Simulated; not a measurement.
Space group Fd-3m:1 (No. 227). a = 6.095 Å, b = 6.095 Å, c = 6.095 Å, α = 90.00°, β = 90.00°, γ = 90.00°
| atom | site | symmetry | x | y | z |
| --- | --- | --- | --- | --- | --- |
| Li | 8a | -43m | 0.5000 | 0.0000 | 0.5000 |
| Zn | 8b | -43m | 0.0000 | 0.0000 | 0.5000 |

Equation of state of this LiZn structure (not necessarily the ground state), with shape and atoms relaxed at each volume where symmetry leaves them free. It has no gap at any of these volumes. Computed with DFT r2SCAN, scalar-relativistic, plane waves, PAW.

Plane waves to 500 eV, a k mesh through Γ of 12×12×12 on the computed 4-atom cell and Gaussian smearing (0.10 eV); no spin polarisation.

```csv
V (Å³/atom),E − E(largest V) (meV/atom),P (GPa)
12.453,19.90,7.94
12.877,2.25,5.44
13.302,-9.30,3.32
13.726,-15.65,1.52
14.151,-17.59,-0.01
14.575,-15.77,-1.31
15.000,-10.78,-2.42
15.566,0.00,-3.64
```

**Question.** Fit a third-order Birch–Murnaghan equation to E(V).

**Answer.** V0 = 14.15 Å³/atom, B0 = 47 GPa, B0' = 4.4.

Time and hardware: 8 of the runs behind this (inputs of 4 atoms) took 12 to 63 s of wall time each (median 14 s), on one thread of Arm Neoverse V1 or Arm Neoverse V2. The hosts were shared, so the times are rough. The program was a development build.
